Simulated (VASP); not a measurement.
Input of a VASP 6.6.1 run:

File INCAR:

```
SYSTEM = GaAs
AGGAC = 0.0
ALGO = Normal
EDIFF = 1E-6
EDIFFG = -0.01
ENCUT = 600
GGA = CX
IBRION = 2
ISIF = 3
ISMEAR = -1
LASPH = .TRUE.
LCHARG = .FALSE.
LREAL = .FALSE.
LUSE_VDW = .TRUE.
LWAVE = .FALSE.
NELM = 80
NSW = 60
PREC = Accurate
SIGMA = 0.05
```

Contents of KPOINTS:

```
k-points
0
G
  8 8 4
  0 0 0
```

File POSCAR:

```
GaAs
1.0
    3.9935904432      0.0000000000      0.0000000000
   -1.9967952216      3.4585507761      0.0000000000
    0.0000000000      0.0000000000      6.5861091900
As Ga
2 2
Direct
    0.6666666667      0.3333333333      0.8740159000
    0.3333333333      0.6666666667      0.3740159000
    0.6666666667      0.3333333333      0.4999841000
    0.3333333333      0.6666666667      0.9999841000
```

Potentials or basis: VASP PAW PBE potentials, release 64 (As, Ga_d).

Command:

```console
$ cat potpaw_PBE.64/As/POTCAR potpaw_PBE.64/Ga_d/POTCAR > POTCAR
$ mpirun -np 1 vasp_std > vasp.out
```

Task: Estimate the band gap on the k mesh.

Result: 0.36 eV, direct.

Task: Estimate the relaxed volume.

Result: 22.89 Å³/atom.

Task: What does it give for the space group after relaxing (to 0.05 Å)?

Result: P6_3mc (No. 186).

Task: What does it give for the relaxed cell?

Result: a = 4.003 Å, b = 4.003 Å, c = 6.600 Å, α = 90.00°, β = 90.00°, γ = 120.00°.

Forces in eV/Å, atoms in the order of the input:
```
As   0.000  0.000 -0.004
As   0.000  0.000 -0.004
Ga   0.000  0.000  0.004
Ga   0.000  0.000  0.004
```

Caveat: the PAW data sets were made with another functional, which shifts forces and pressure a little. A k mesh can miss the band edges.

The vdW-DF-cx cell relaxation behind this (4 atoms in its input) took 5.5 min on one MPI rank of Intel Xeon Platinum 8559C (Emerald Rapids). The host was shared with other jobs.
